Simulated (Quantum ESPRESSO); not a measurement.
Runs of Quantum ESPRESSO 7.5 on TiPd. It takes space group Pm-3m (No. 221, cubic). The conventional cell has a = 3.180 Å, b = 3.180 Å, c = 3.180 Å, α = 90.00°, β = 90.00°, γ = 90.00°. Around Pd (site symmetry m-3m) lie 8 Ti at 2.75 Å. Around Ti (site symmetry m-3m) lie 8 Pd at 2.75 Å. 

```csv
task,level,potentials or basis,cell,k mesh,cutoff (eV),SCF threshold,symmetry,form of the LDA correlation,gap on the mesh (eV),pressure (GPa),V0 of scaled cells (Å³/atom),B0 (GPa)
single point,PBEsol,GBRV 1.5 PBEsol,as given,8 × 8 × 8,612,4e-10 Ry,-,-,none,-7.0,-,-
equation of state,r2SCAN,SG15 PBE 1.2,as given,6 × 6 × 6,952,1e-08 Ry,off,-,-,-,(a),169
equation of state,PBEsol,GBRV 1.5 PBEsol,as given,8 × 8 × 8,612,4e-10 Ry,-,-,-,-,15.39,171
band structure,PBEsol,GBRV 1.5 PBEsol,as given,8 × 8 × 8,612,4e-10 Ry,-,-,none,-7.0,-,-
single point,PBEsol,GBRV 1.5 PBEsol,"atoms moved at random, drawn with an rms of 0.05 Å",8 × 8 × 8,612,4e-10 Ry,-,-,none,-6.7,-,-
```

Alike in all rows: no spin polarisation; smearing fermi-dirac 0.05 eV.

**Question.** Estimate the missing entries.

**Answer.** (a) 15.60.

Caveats: the potentials were made for another functional, which shifts forces and pressure (some runs).

A k mesh can miss the band edges, and the runs leave out spin-orbit coupling on Pd.

A gap of «none» marks a metal or a gap under the smearing width.

Wall times with 2 atoms in the input: PBEsol band structure, 19 s; PBEsol single point (2 runs), 15 to 57 s each; PBEsol equation of state, 94 s; r2SCAN equation of state, 24 min. They ran on 2 MPI ranks of Arm Neoverse V2. Launch command of the longest: `OMP_NUM_THREADS=1 mpirun -n 2 pw.x -nk 2 -in pw.in > pw.out`. This isn't a like-for-like benchmark. The hosts were shared, so the times are rough.
